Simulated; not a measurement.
# NaTiS2 under changes of volume

One of the cells (17.873 Å³/atom); the others are scaled copies at fixed shape and fractional positions:

```
Ti S Na
1.0
     1.73450    1.00141    6.86000
    -1.73450    1.00141    6.86000
     0.00000   -2.00283    6.86000
Ti S Na
1 2 1
Direct
  0.00000 0.00000 0.00000
  0.72600 0.72600 0.72600
  0.27400 0.27400 0.27400
  0.50000 0.50000 0.50000
```

* Program: an electronic-structure code
* Functional: PBE
* Potentials or basis: built-in PAW
* Cutoff: 420 eV (not typed: the program's choice for these potentials)
* k mesh: 9 × 9 × 9
* Occupations: fermi-dirac, width 0.05 eV
* Spin: no spin polarisation

| volume (Å³/atom) | energy over the lowest point (meV/atom) | pressure (GPa) | largest force (eV/Å) |
| --- | --- | --- | --- |
| 16.801 | 161.68 | 19.7 | 4.224 |
| 17.158 | 121.05 | 16.8 | 3.899 |
| 17.516 | 86.57 | 14.2 | 3.594 |
| 17.873 | 57.70 | 11.8 | 3.308 |
| 18.231 | ? | ? | ? |
| 18.588 | 14.85 | 7.6 | 2.788 |
| 18.946 | 0.00 | 5.8 | 2.552 |

Q: What does the run at 18.231 Å³/atom give?

A: Energy over the lowest point 33.94 meV/atom; pressure 9.6 GPa; largest force 3.040 eV/Å.

Worked out: A Birch-Murnaghan fit of order 3 (a polynomial in V^(-2/3)) to the other rows has no minimum within the range. It gives 33.92 meV/atom at 18.231 Å³/atom, against the run's 33.94, and -dE/dV = 9.6 GPa, against 9.6.

Energies are extrapolated to zero smearing.

Caveats: forces of over 1 eV/Å show positions far from the minimum, so gaps and moduli don't describe the material at rest.

Cost: 7 timed runs behind this (PBE single point; inputs of 4 atoms) took 3 to 4.6 s of wall time each (median 4.4 s), on 2 threads of Arm Neoverse V1. Launch command: `dft run input.yaml --threads 2 --pin off --max-ram 5120MiB --backend cpu --events-out ev --progress --plain --runs-dir out`. The hosts were shared, and the program was a development build.
